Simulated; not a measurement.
# LaNi2Ge2 (I4/mmm): probes of nuclei, edges and cores

Aim: for LaNi2Ge2 (I4/mmm) in the cell below, make these runs: field gradients and densities at the nuclei; the cell as listed in the source, atoms relaxed.

Computed with an electronic-structure code (DFT PBE, scalar-relativistic, plane waves, PAW, unless a step's input says otherwise).

### 1 The structure to begin with

It takes space group I4/mmm (No. 139, tetragonal). The conventional cell has a = 4.212 Å, b = 4.212 Å, c = 9.944 Å, α = 90.00°, β = 90.00°, γ = 90.00°. La (site symmetry 4/mmm) has 8 Ni at 3.26 Å and 10 Ge at 3.27 to 3.63 Å as nearest neighbours. Around Ni (site symmetry -4m2) lie 4 Ge at 2.40 Å. Ge (site symmetry 4mm) has 4 Ni at 2.40 Å and 1 Ge at 2.68 Å as nearest neighbours.

Structure file:

```
CELL_PARAMETERS angstrom
-2.10601 2.10601 4.97208
2.10601 -2.10601 4.97208
2.10601 2.10601 -4.97208
ATOMIC_POSITIONS crystal
La 0.00000 0.00000 0.00000
Ni 0.25000 0.75000 0.50000
Ni 0.75000 0.25000 0.50000
Ge 0.63497 0.63497 0.00000
Ge 0.36503 0.36503 0.00000
```

An earlier run at PBE left this cell at 17.642 Å³/atom and 0.00 GPa (14×14×14 mesh).

### 2 Field gradients and densities at the nuclei

input.yaml

```yaml
crystal:
  lattice:
    - [-2.1060116854, 2.1060116854, 4.9720753904]
    - [2.1060116854, -2.1060116854, 4.9720753904]
    - [2.1060116854, 2.1060116854, -4.9720753904]
  atoms:
    - { symbol: La, position: [0.0, 0.0, 0.0] }
    - { symbol: Ni, position: [0.25, 0.75, 0.5] }
    - { symbol: Ni, position: [0.75, 0.25, 0.5] }
    - { symbol: Ge, position: [0.6349735128, 0.6349735128, 0.0] }
    - { symbol: Ge, position: [0.3650264872, 0.3650264872, 0.0] }
basis:
  ecutwfc: 420
  ecutrho_ratio: 4
kpoints:
  mp_grid: { grid: [14, 14, 14] }
hamiltonian:
  xc: pbe
scf:
  occupations: { method: gaussian, width: 0.05 }
output:
  forces: true
  stress: true
  eigenvalues: true
  efg:
    contact_densities: true
    quadrupole_moments_barn: { La: 0.206, Ge: -0.196, Ni: 0.162 }
```

Command:

```
$ dft run input.yaml --threads 2 --pin off --max-ram 5120MiB --backend cpu --events-out ev --progress --plain --runs-dir out
```

What it wrote:

```text
Warning: RAYON_NUM_THREADS=2 ignored (pool sized by the plan → 2); use --threads N
La: output.efg is read without spin–orbit coupling, which moves field gradients at and beside such atoms by some per cent and up to a factor of two; PAW files take it under magnetization.noncollinear and magnetization.spin_orbit
Engine: dft, aarch64-unknown-linux-gnu
Pseudopotentials: kind: paw
Pseudopotential: La, paw, valence charge 11, recommended cutoff 420 eV (normal), La.paw
Pseudopotential: Ni, paw, valence charge 18, recommended cutoff 420 eV (normal), Ni.paw
Pseudopotential: Ge, paw, valence charge 14, recommended cutoff 420 eV (normal), Ge.paw
Functional definition: PBE
  parameter kappa = 0.804
  parameter beta = 0.06672455060314922
  exchange = pbe_x(kappa = kappa, mu = beta*pi^2/3)
  correlation = pbe_c(beta = beta)
Crystal: 5 atoms, lattice volume = 88.210 Å³
Basis set: ecut = 420 eV, 1693 PW (Γ), exchange–correlation on 80×80×80 points (8 copies of the dense FFT grid, shifted against one another)
Bands: 45, of which v1, the nominal top of the filled ones, is band 38 counted from 1 (37 counted from 0)
Symmetry: 16 space group operations
Space group: I4/mmm (ITA 139), of the structure as read, at distance tolerance 4.5e-5 Å
k-points: 244 of 2744
Non-local potential: La, projectors of the file, l = 0: 3, l = 1: 2, l = 2: 2, l = 3: 3
Non-local potential: Ni, projectors of the file, l = 0: 3, l = 1: 2, l = 2: 3, l = 3: 1
Non-local potential: Ge, projectors of the file, l = 0: 2, l = 1: 2, l = 2: 3, l = 3: 1
PAW form: soft (Blöchl's): semilocal exchange-correlation on the pseudo side does not see the compensation charge
PAW one-centre angular grid: La, 590 points (default); XC on 64 Gauss nodes
PAW one-centre angular grid: Ni, 590 points (default); XC on 64 Gauss nodes
PAW one-centre angular grid: Ge, 590 points (default); XC on 64 Gauss nodes
Initial density: superposition of atomic densities (neutral atoms: chi_scale 0, normalization atom), corrected by the library's trained network
Initial wavefunctions: pseudopotential atomic-orbital guess
Functional: x = pbe(κ = 0.804, μ = 0.2195149727645171), c = pbe(β = 0.06672455060314922)
SCF iter   1: F=—  HF=-26522.942415 eV  |F-HF|=—  |Δ(HF+E_count)|=         —  Δρ=4.66e-3  dr2=1.83e-2  ethr=1.77e-3  ⟨swp⟩=5.9  Hψ=37734  notcnv=0  defer=8
preconditioner: auto → Kerker (q_TF=auto, 2.656 Å⁻¹)  [metal: Δε(μ)=0.002 eV  Ē_g=13.726 eV  σ=0.050 eV  W_gap=0.03  n_scr=32 (ndim 8)  ℏωp=29.8 eV  f_vac=0.000  D(μ)=3.84/eV (n_scr^D=32)]
SCF iter   2: F=—  HF=-26522.940735 eV  |F-HF|=—  |Δ(HF+E_count)|=   1.68e-3  Δρ=1.02e-3  dr2=1.49e-3  ethr=2.43e-5  ⟨swp⟩=2.5  Hψ=21589  notcnv=0  defer=69
SCF iter   3: F=—  HF=-26522.940619 eV  |F-HF|=—  |Δ(HF+E_count)|=   1.16e-4  Δρ=5.41e-4  dr2=4.90e-4  ethr=1.98e-6  ⟨swp⟩=2.0  Hψ=16286  notcnv=0  defer=69
SCF iter   4: F=—  HF=-26522.940586 eV  |F-HF|=—  |Δ(HF+E_count)|=   3.27e-5  Δρ=1.85e-4  dr2=2.97e-5  ethr=6.53e-7  ⟨swp⟩=2.0  Hψ=14766  notcnv=0  defer=69
SCF iter   5: F=—  HF=-26522.940585 eV  |F-HF|=—  |Δ(HF+E_count)|=   1.35e-6  Δρ=7.36e-5  dr2=4.83e-6  ethr=3.96e-8  ⟨swp⟩=2.2  Hψ=17143  notcnv=0  defer=69
SCF iter   6: F=—  HF=-26522.940585 eV  |F-HF|=—  |Δ(HF+E_count)|=   2.96e-7  Δρ=2.31e-5  dr2=6.03e-7  ethr=6.43e-9  ⟨swp⟩=2.0  Hψ=17651  notcnv=0  defer=69
SCF iter   7: F=—  HF=-26522.940585 eV  |F-HF|=—  |Δ(HF+E_count)|=   1.54e-7  Δρ=1.45e-5  dr2=1.54e-7  ethr=1.33e-10  ⟨swp⟩=9.2  Hψ=51403  notcnv=0
SCF iter   8: F=-26522.940585 eV  HF=-26522.940585 eV  |F-HF|=1.07e-8  |Δ(HF+E_count)|=   5.55e-8  Δρ=2.94e-6  dr2=2.06e-8  ethr=1.33e-10  ⟨swp⟩=4.8  Hψ=40281  notcnv=0
SCF 1 converged in 8 iterations: F = -26522.940585 eV  dr2 = 2.06e-8
SCF converged after 8 iterations
Free energy (F): -26522.940585 eV
Harris-Foulkes:  -26522.940585 eV  (|F-HF|=1.07e-8)
Internal energy: -26522.935647 eV  (E = F + TS)
E sigma→0 (E₀):  -26522.938116 eV
Entropy (-TS):   -0.004937 eV (-0.987 meV/atom)
Fermi energy:    13.677118 eV
--- Per-component energies (eV) ---
  E_band       = -877.917768
  E_kinetic    = 984.937858
  E_local      = -14184.958102  (includes V_loc(G=0)·N_el)
  E_nonlocal   = 2210.283302
  E_hartree    = 6181.779456
  E_xc         = -461.569762
  E_vxc        = -497.585683  (∫ρ·V_xc dr)
  E_paw        = -12723.209092  (= ΣΔE_a)
  E_vpaw       = -1754.162114  (= ΣTr[D̂ρ^β])
  E_aug_tail   = 0.001601  (compensation charges beyond the density's cutoff)
  E_ewald      = -8530.200908
  E_smearing   = -0.004937  (= −TS)
  E_closure    = 0.000000  (closes the sum)
  Σ components = -26522.940585   (vs F -26522.940585, Δ=0.00e0)
--- Forces (eV/Å), atoms counted from 1 ---
  atom   1  La    -0.00000000     0.00000000     0.00000000
  atom   2  Ni     0.00000000    -0.00000000     0.00000000
  atom   3  Ni     0.00000000    -0.00000000     0.00000000
  atom   4  Ge     0.00000000    -0.00000000     0.00312782
  atom   5  Ge     0.00000000     0.00000000    -0.00312782
  max |Σ_I F_I| component: 8.33e-17 eV/Å
--- Stress (GPa, compression-positive) ---
        0.013099      -0.000000       0.000000
       -0.000000       0.013099      -0.000000
        0.000000      -0.000000      -0.024439
  P = ⅓ Tr σ = 0.0006 GPa (0.006 kbar)
--- PAW observables at the nuclei: V_zz in 10²¹ V/m², potentials from the cell's mean, atoms counted from 1 ---
  atom   1  La V_zz =    -1.695854   η = 0.0000   by run symmetry: allowed   C_q = -8.4471 MHz
            electrostatic potential = -9878.320823 V   contact ρ = 2247071.340653 e/Å³
  atom   2  Ni V_zz =    +0.513347   η = 0.0000   by run symmetry: allowed   C_q = +2.0109 MHz
            electrostatic potential = -3573.531526 V   contact ρ = 130402.164770 e/Å³
  atom   3  Ni V_zz =    +0.513347   η = 0.0000   by run symmetry: allowed   C_q = +2.0109 MHz
            electrostatic potential = -3573.531526 V   contact ρ = 130402.164770 e/Å³
  atom   4  Ge V_zz =    +8.868142   η = 0.0000   by run symmetry: allowed   C_q = -42.0284 MHz
            electrostatic potential = -4327.908021 V   contact ρ = 210250.391475 e/Å³
  atom   5  Ge V_zz =    +8.868142   η = 0.0000   by run symmetry: allowed   C_q = -42.0284 MHz
            electrostatic potential = -4327.908021 V   contact ρ = 210250.391475 e/Å³
--- Band table (eV; the first three rows and the last of 244) ---
  k-point 0: bands = ["-89.2835", "-89.2818", "-49.7078", "-49.7053", "-49.6936", "-49.6936", "-49.6800", "-49.6800", "-18.5456", "-10.4329", "-10.3865", "-10.3865", "-10.3493", "-10.3493", "-10.3274", "-10.3258", "-10.3236", "-10.3147", "-10.3010", "-2.3565", "-2.2068", "-2.2068", "2.9208", "6.4674", "8.7101", "10.9304", "10.9304", "11.2541", "11.5302", "11.5302", "11.8378", "12.1575", "12.4374", "12.4374", "12.4830", "12.5102", "12.9497", "13.3281", "15.0506", "15.0506", "15.5113", "16.1341", "16.2434", "16.2561", "16.2561"]
  k-point 1: bands = ["-89.2835", "-89.2819", "-49.7077", "-49.7054", "-49.6936", "-49.6928", "-49.6807", "-49.6799", "-18.5436", "-10.4330", "-10.3869", "-10.3866", "-10.3495", "-10.3490", "-10.3272", "-10.3255", "-10.3233", "-10.3147", "-10.3012", "-2.3524", "-2.2348", "-2.2209", "3.0217", "6.4285", "8.7892", "10.7756", "10.9509", "11.2715", "11.3058", "11.4544", "12.0180", "12.1490", "12.3668", "12.4477", "12.4513", "12.5023", "13.0479", "13.3135", "14.6847", "15.1814", "15.6632", "16.1351", "16.2431", "16.2476", "16.2479"]
  k-point 2: bands = ["-89.2834", "-89.2820", "-49.7076", "-49.7056", "-49.6938", "-49.6908", "-49.6828", "-49.6798", "-18.5383", "-10.4332", "-10.3880", "-10.3870", "-10.3501", "-10.3484", "-10.3267", "-10.3244", "-10.3226", "-10.3145", "-10.3019", "-2.3413", "-2.3045", "-2.2604", "3.2955", "6.3355", "8.9669", "10.4538", "10.6850", "11.0131", "11.3891", "11.3996", "12.1431", "12.2218", "12.2812", "12.3530", "12.4618", "12.5744", "13.1500", "13.3038", "14.1100", "15.4784", "15.9307", "16.1351", "16.2203", "16.2230", "16.2308"]
  k-point 243: bands = ["-89.2835", "-89.2818", "-49.7078", "-49.7053", "-49.6936", "-49.6936", "-49.6800", "-49.6800", "-18.5438", "-10.4367", "-10.3933", "-10.3933", "-10.3421", "-10.3421", "-10.3316", "-10.3217", "-10.3182", "-10.3090", "-10.3066", "-2.4911", "-2.2109", "-2.2109", "4.3130", "4.4373", "9.8427", "10.7723", "10.7723", "11.2760", "11.3982", "11.3982", "11.4540", "11.4745", "12.4827", "12.9439", "12.9439", "12.9496", "14.0699", "14.7666", "15.5815", "15.7471", "15.9494", "15.9494", "16.1674", "16.4396", "16.4750"]
```

Wall time 38 s (2 threads of Arm Neoverse V1, shared host); peak memory 0.96 GiB.

This gives: volume 17.642 Å³/atom, pressure 0.00 GPa, a metal on this mesh.

```
site  Vzz (10²¹ V/m²)     η  isotope  CQ (MHz)
 La1           -1.696  0.00    139La     -8.45
 Ni2            0.513  0.00     61Ni      2.01
 Ni3            0.513  0.00     61Ni      2.01
 Ge4            8.868  0.00     73Ge    -42.03
 Ge5            8.868  0.00     73Ge    -42.03
```

[end of part 1 of 2]
